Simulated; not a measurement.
## P: the effect of functional

The system is P, a slab with vacuum.

```
CELL_PARAMETERS angstrom
3.23935 0.00000 0.00000
0.00000 34.38593 0.00000
0.00000 0.00000 4.56948
ATOMIC_POSITIONS crystal
P 0.50000 0.97026 0.90785
P 0.50000 0.02974 0.09215
P 0.00000 0.02974 0.40785
P 0.00000 0.97026 0.59215
```

The cell isn't the ideal one: volume scaled by 0.96.

Alike in all runs:

| Quantity | Value |
| --- | --- |
| Program | unnamed code |
| Task | single point |
| Potentials or basis | all-electron LAPW, scalar-relativistic |
| Basis error allowed | 0.002 eV/atom |
| k mesh | 8 × 1 × 6 |
| Occupations | fermi-dirac, width 0.05 eV |
| Spin | no spin polarisation |

Task: One run gave: gap on the mesh 0.82 eV; largest force 0.47 eV/Å. Which functional did it use?
A. LDA
B. r2SCAN
C. PBEsol

Result: A.

| functional | cutoff | gap on the mesh (eV) | largest force (eV/Å) |
| --- | --- | --- | --- |
| LDA | 234 eV (chosen from the basis error) | 0.82 | 0.47 |
| PBEsol | 233 eV (chosen from the basis error) | 0.86 | 0.61 |
| r2SCAN | 233 eV (chosen from the basis error) | 1.08 | 0.48 |

A k mesh can miss the band edges.

Wall-clock times with 4 atoms in the input: LDA single point, 17 s; PBEsol single point, 19 s; r2SCAN single point, 21 s. They ran on 2 threads of Intel Xeon 6975P-C (Granite Rapids). This isn't a like-for-like benchmark. The hosts were shared, and the program was a development build.
